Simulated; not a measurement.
# Al2Os: how the free axis answers a strain

Al2Os, I4/mmm, a = 3.155 Å, c = 8.297 Å. The structure is a Materials Project entry; whether it is the stable form wasn't checked. The program: PBEsol, PAW, 420 eV, Γ-centred 12×12×4 mesh on 6 atoms, Gaussian smearing 0.02 eV; no spin polarisation. Series: uniaxial strain along a, with b, c and atoms relaxed; x is the strain in per cent. y is the change of c in per cent of 8.297 Å.

```tsv
x (%)	y (%)
-4.5	1.11
-3.0	0.72
-1.5	0.35
0.0	0.00
1.5	-0.37
3.0	?
4.5	-1.04
```

Question: Fit y = c1 x + c2 x² to the other rows, say what c1 measures, and predict the missing y.

Answer: Least squares on the rows shown. y = −0.2384 x + 0.001554 x². So −c1 = 0.238 is Poisson's ratio for this pair of axes. Along b the same runs (not shown) give 0.31. At x = 3.0 the fit asked for gives -0.70 %. The run gave -0.70 %, the same to the digits shown.

Spin–orbit coupling is left out, which can shift energies with elements as heavy as these.

Cost: 13 of the runs behind this (inputs of 6 atoms) needed 13 s to 1.7 min of wall time each (median 49 s), on one thread (processor not recorded). For example: PBEsol single point, 13 s; PBEsol cell relaxation (6 runs), 81 s to 1.7 min each. This isn't a like-for-like benchmark. The program was a development build.
